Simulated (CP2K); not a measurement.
## TiSe under changes of volume

One of the cells (17.058 Å³/atom); the others are scaled copies at fixed shape and fractional positions:

```xyz
4
Lattice="3.5590 0.0000 0.0000 -1.7795 3.0822 0.0000 0.0000 0.0000 6.2200" Properties=species:S:1:pos:R:3 pbc="T T T"
Se    1.7795    1.0274    4.6650
Se    0.0000    2.0548    1.5550
Ti    0.0000    0.0000    3.1100
Ti    0.0000    0.0000    0.0000
```

* Program: CP2K 2026.2
* Functional: PBE
* Potentials or basis: POTENTIAL_UZH Se GTH-PBE-q6, Ti GTH-PBE-q12; TZVP-MOLOPT-PBE-GTH basis
* Density cutoff: 6123 eV
* k mesh: 9 × 9 × 5
* Occupations: fermi-dirac, width 0.05 eV
* Spin: no spin polarisation

| volume (Å³/atom) | energy over the lowest point (meV/atom) | pressure (GPa) |
| --- | --- | --- |
| 16.034 | 75.15 | 14.8 |
| 16.375 | 47.45 | 11.4 |
| 16.716 | ? | ? |
| 17.058 | 12.31 | 5.5 |
| 17.399 | 3.54 | 3.0 |
| 17.740 | 0.00 | 0.7 |
| 18.081 | 0.93 | -1.4 |

Problem. What does the run at 16.716 Å³/atom give?

Solution. Energy over the lowest point 26.74 meV/atom; pressure 8.3 GPa.

Worked out: A Birch-Murnaghan fit of order 3 (a polynomial in V^(-2/3)) to the other rows has its minimum at 17.83 Å³/atom with B0 = V·E''(V) = 110 GPa and B' = 4.4 at fixed shape and positions, which overstates the stiffness. It gives 26.74 meV/atom at 16.716 Å³/atom, against the run's 26.74, and -dE/dV = 8.2 GPa, against 8.3.

Energies are extrapolated to zero smearing.

Caveats: the basis of atomic orbitals isn't converged, which shifts pressures, moduli and gaps.

Run times: 7 timed runs behind this (PBE single point; inputs of 4 atoms) took 57 s to 1.8 min of wall time each (median 67 s), on one thread of Intel Xeon Platinum 8488C (Sapphire Rapids). Launch command: `OMP_NUM_THREADS=1 cp2k.psmp -i tise_eos.inp -o tise_eos.out`. The hosts were shared, so the times are rough.
